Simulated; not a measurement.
Here are 2 structures of Cu2O, each relaxed with r2SCAN (a PAW code). Computed values for non-magnetic cells; some structures come from databases, others from prototypes and may be hypothetical.

antifluorite:
Space group Fm-3m (No. 225). a = 5.093 Å, b = 5.093 Å, c = 5.093 Å, α = 90.00°, β = 90.00°, γ = 90.00°
```tsv
atom	site	symmetry	x	y	z
O	4a	m-3m	0.0000	0.0000	0.0000
Cu	8c	-43m	0.2500	0.7500	0.7500
```

database Pn-3m (6 atoms):
Space group Pn-3m:1 (No. 224). a = 4.246 Å, b = 4.246 Å, c = 4.246 Å, α = 90.00°, β = 90.00°, γ = 90.00°

| atom | site | symmetry | x | y | z |
| --- | --- | --- | --- | --- | --- |
| Cu | 4b | .-3m | 0.2500 | 0.2500 | 0.2500 |
| O | 2a | -43m | 0.0000 | 0.0000 | 0.0000 |

(1) Which is lowest in energy with r2SCAN, and by how much?

(2) Does the order change among the functionals that relaxed these cells?

(3) What gaps does r2SCAN give on these cells?

(4) What gaps does PBE give on these cells?

Results:

(1) Among these cells the lowest with r2SCAN is database Pn-3m (6 atoms), 546 meV an atom below the next, antifluorite. Other structures, not computed here, could lie lower.

(2) Not for the lowest cell. PBEsol, LDA, PBE agree on the lowest cell. PBEsol: antifluorite 515, database Pn-3m (6 atoms) 0 meV an atom. LDA: antifluorite 522, database Pn-3m (6 atoms) 0 meV an atom.

(3) antifluorite: none (overlap 0.13); database Pn-3m (6 atoms): 0.79 d (Γ) (eV; d direct, i indirect).

(4) antifluorite: none (overlap 0.17); database Pn-3m (6 atoms): 0.56 d (Γ) (eV; d direct, i indirect).

Where bands overlap the cell is a metal at that level, and these k meshes limit energies, forces and stress. Overlaps of a few tenths of an eV in semilocal functionals can be an artefact that a hybrid or GW lifts.

Time and hardware: 13 timed runs behind this (inputs of 3 to 6 atoms) took 1.9 to 47 s of wall time each (median 9.9 s), on 2 threads of AMD EPYC 7R13 (Zen 3) or Arm Neoverse V1. Of these: PBE band structure (2 runs), 1.9 to 3.7 s each; LDA relaxation (2 runs), 7.1 to 9.9 s each; PBEsol relaxation (2 runs), 6.4 to 12 s each; r2SCAN relaxation (2 runs), 12 to 16 s each. The times give a sense of scale, and aren't a controlled comparison. The hosts were shared, and the program was a development build.
